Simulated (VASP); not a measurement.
Runs of VASP 6.6.1 on GaAs. The structure is hexagonal, space group P6_3mc (No. 186). The conventional cell has a = 3.994 Å, b = 3.994 Å, c = 6.586 Å, α = 90.00°, β = 90.00°, γ = 120.00°. As (site symmetry 3m) has 4 Ga at 2.45 to 2.46 Å as nearest neighbours. Ga (site symmetry 3m) is surrounded by 4 As at 2.45 to 2.46 Å. Measurements of this composition are mostly on another form, of space group No. 216.

```csv
task,level,cell,cutoff (eV),smearing,gap on the mesh (eV),pressure (GPa),relaxed volume (Å³/atom),largest force (eV/Å)
relaxation of cell and atoms,PBEsol+D3,relaxed,600,fermi-dirac 0.05 eV,0.54,0.0,22.32,-
single point,PBE,as given,520,gaussian 0.027 eV,0.47,(a),-,0.01
relaxation of cell and atoms,PBE+D3,relaxed,600,fermi-dirac 0.05 eV,0.31,0.0,(c),-
relaxation of cell and atoms,PBE+rVV10,relaxed,600,fermi-dirac 0.05 eV,0.24,0.0,23.42,-
single point,PBE,as given,520,gaussian 0.023 eV,0.47,2.9,-,0.01
relaxation of cell and atoms,PBEsol+D3(BJ),relaxed,600,fermi-dirac 0.05 eV,0.65,0.0,22.02,-
relaxation of cell and atoms,PBE+D3(BJ),relaxed,600,fermi-dirac 0.05 eV,(d),0.0,22.90,0.01
relaxation of cell and atoms,PBE+MBD,relaxed,600,fermi-dirac 0.05 eV,0.37,0.0,23.04,-
single point,PBE,as given,520,gaussian 0.028 eV,0.47,2.9,-,0.01
relaxation of cell and atoms,PBE+TS,relaxed,600,fermi-dirac 0.05 eV,0.24,0.0,(b),0.01
relaxation of cell and atoms,PBE+D4,relaxed,600,fermi-dirac 0.05 eV,0.47,0.0,22.73,-
```

Alike in all rows: potentials or basis VASP PAW PBE potentials, release 64 (As, Ga_d); no spin polarisation; k mesh 8 × 8 × 4.

Q: Fill in the values left out.

A: (a) 3.0; (b) 23.41; (c) 23.25; (d) 0.42.

Caveats: the PAW data sets were made with another functional, which shifts forces and pressure a little (some runs).

A k mesh can miss the band edges, and the runs leave out spin-orbit coupling on As, Ga.

Timing: 11 timed runs behind this (inputs of 4 atoms) needed 37 s to 5.8 min of wall time each (median 2.9 min), on one MPI rank of various Intel Xeon processors. Of these: PBE single point (3 runs), 37 s to 1.7 min each; PBE+D3(BJ) cell relaxation, 2.7 min; PBE+D4 cell relaxation, 2.9 min; PBE+D3 cell relaxation, 3.6 min; PBEsol+D3(BJ) cell relaxation, 3.9 min; PBEsol+D3 cell relaxation, 4.4 min. Launch command: `mpirun -np 1 vasp_std > vasp.out`. Each time covers all that its run computed. The hosts were shared with other jobs.
